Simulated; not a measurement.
Crystal: MgO2.

```
Mg O
1.0
     4.82861    0.00000    0.00000
     0.00000    4.82861    0.00000
     0.00000    0.00000    4.82861
Mg O
4 8
Direct
  0.00000 0.00000 0.00000
  0.50000 0.00000 0.50000
  0.50000 0.50000 0.00000
  0.00000 0.50000 0.50000
  0.58942 0.91058 0.08942
  0.91058 0.08942 0.58942
  0.08942 0.58942 0.91058
  0.41058 0.41058 0.41058
  0.58942 0.58942 0.58942
  0.91058 0.41058 0.08942
  0.08942 0.91058 0.41058
  0.41058 0.08942 0.91058
```

The cell is a database's computed one.

Base run:

| Item | Value |
| --- | --- |
| Program | unnamed code |
| Functional | revPBE |
| Potentials or basis | built-in PAW |
| Cutoff | 420 eV (not typed: the program's choice for these potentials) |
| k mesh | 6 × 6 × 6 |
| Occupations | fermi-dirac, width 0.05 eV |
| Spin | no spin polarisation |

Its results: band gap on the k mesh 4.06 eV, indirect (least direct gap 4.18 eV); pressure 9.5 GPa; largest force 0.021 eV/Å.

Q: The run is repeated on the same cell with these changes: functional from revPBE to PBE. What comes out?

A: Band gap on the k mesh 3.98 eV, indirect (least direct gap 4.11 eV); pressure 5.6 GPa; largest force 0.081 eV/Å.

PBE binds more tightly than revPBE, so the same cell stands under less pressure.

Caveats: the PAW data sets come from PBE, with cores solved anew for the run's functional, which leaves a small shift of forces and pressure (some runs).

Wall times with 12 atoms in the input: PBE band structure, 8.2 s; revPBE band structure, 8.4 s. They ran on 2 threads of Intel Xeon Platinum 8488C (Sapphire Rapids). Launch command: `dft run input.yaml --threads 2 --pin off --max-ram 5120MiB --backend cpu --events-out ev --progress --plain --runs-dir out`. Each time covers all that its run computed. The hosts were shared, so the times are rough. The program was a development build.
